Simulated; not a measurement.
Here are 5 structures of MgSe, each relaxed with r2SCAN (a plane-wave code). Computed values for non-magnetic cells; some structures come from databases, others from prototypes and may be hypothetical.

4H polytype:
```
CELL_PARAMETERS angstrom
4.21360 0.00000 0.00000
-2.10680 3.64908 0.00000
0.00000 0.00000 13.68293
ATOMIC_POSITIONS crystal
Mg 0.00000 0.00000 0.99919
Mg 0.33333 0.66667 0.24992
Mg 0.00000 0.00000 0.49919
Mg 0.66667 0.33333 0.74992
Se 0.00000 0.00000 0.18776
Se 0.33333 0.66667 0.43813
Se 0.00000 0.00000 0.68776
Se 0.66667 0.33333 0.93813
```

h-MgO type:
```
CELL_PARAMETERS angstrom
4.50291 0.00000 0.00000
-2.25146 3.89964 0.00000
0.00000 0.00000 5.59837
ATOMIC_POSITIONS crystal
Mg 0.33333 0.66667 0.25000
Mg 0.66667 0.33333 0.75000
Se 0.66667 0.33333 0.25000
Se 0.33333 0.66667 0.75000
```

wurtzite:
```
CELL_PARAMETERS angstrom
4.22281 0.00000 0.00000
-2.11140 3.65706 0.00000
0.00000 0.00000 6.81216
ATOMIC_POSITIONS crystal
Mg 0.33333 0.66667 0.99809
Mg 0.66667 0.33333 0.49809
Se 0.33333 0.66667 0.37691
Se 0.66667 0.33333 0.87691
```

database Fm-3m (2 atoms):
```
CELL_PARAMETERS angstrom
0.00000 2.73628 2.73628
2.73628 0.00000 2.73628
2.73628 2.73628 0.00000
ATOMIC_POSITIONS crystal
Mg 0.00000 0.00000 0.00000
Se 0.50000 0.50000 0.50000
```

database F-43m (2 atoms):
```
CELL_PARAMETERS angstrom
0.00000 2.97354 2.97354
2.97354 0.00000 2.97354
2.97354 2.97354 0.00000
ATOMIC_POSITIONS crystal
Mg 0.00000 0.00000 0.00000
Se 0.25000 0.25000 0.25000
```

**Question.** Which is lowest in energy with r2SCAN, and by how much?

**Answer.** With r2SCAN the two lowest, wurtzite and 4H polytype, differ by 3 meV an atom, less than the 3 meV that these k meshes can be trusted to. Other structures, not computed here, could lie lower. In meV an atom: wurtzite, 0; 4H polytype, 3; database F-43m (2 atoms), 5; database Fm-3m (2 atoms), 12; h-MgO type, 48.

**Question.** Does the order change among the functionals that relaxed these cells?

**Answer.** It can't be told. With PBE the lowest cells aren't resolved. PBE: 4H polytype 3, h-MgO type 43, wurtzite 0, database Fm-3m (2 atoms) 20, database F-43m (2 atoms) 5 meV an atom.

**Question.** What gaps does HSE06 give on these cells?

**Answer.** 4H polytype: 3.63 d (Γ); h-MgO type: 2.92 d (Γ); wurtzite: 3.63 d (Γ); database Fm-3m (2 atoms): 2.66 i (Γ → X); database F-43m (2 atoms): 3.62 d (Γ) (eV; d direct, i indirect).

**Question.** What gaps does PBE give on these cells?

**Answer.** 4H polytype: 2.65 d (Γ); h-MgO type: 2.04 d (Γ); wurtzite: 2.66 d (Γ); database Fm-3m (2 atoms): 1.80 i (Γ → X); database F-43m (2 atoms): 2.65 d (Γ) (eV; d direct, i indirect).

The runs are scalar-relativistic, without spin-orbit coupling.

The meshes of the hybrids are coarse, so their gaps aren't converged to the digits shown.

Time and hardware: 38 timed runs behind this (inputs of 2 to 8 atoms) needed 1.1 s to 6.1 min of wall time each (median 28 s), on 2 threads of various AMD EPYC, Arm Neoverse and Intel Xeon processors, plus one NVIDIA H100 GPU for 2 of the runs. Among them: PBE band structure (6 runs), 1.1 to 29 s each on 2 threads; PBE relaxation (6 runs), 2 to 25 s each on 2 threads; r2SCAN single point (5 runs), 3.9 to 40 s each on 2 threads; r2SCAN relaxation (6 runs), 5 to 45 s each on 2 threads; HSE06 single point (5 runs), 88 s to 6.1 min each on 2 threads, plus one NVIDIA H100 GPU for one of the runs. Launch command of the longest: `dft run input.yaml --threads 2 --pin off --max-ram 2211MiB --backend cpu --events-out ev --progress --plain --runs-dir out`. The times give a sense of scale, and aren't a controlled comparison. The hosts were shared, so the times are rough. The program was a development build.
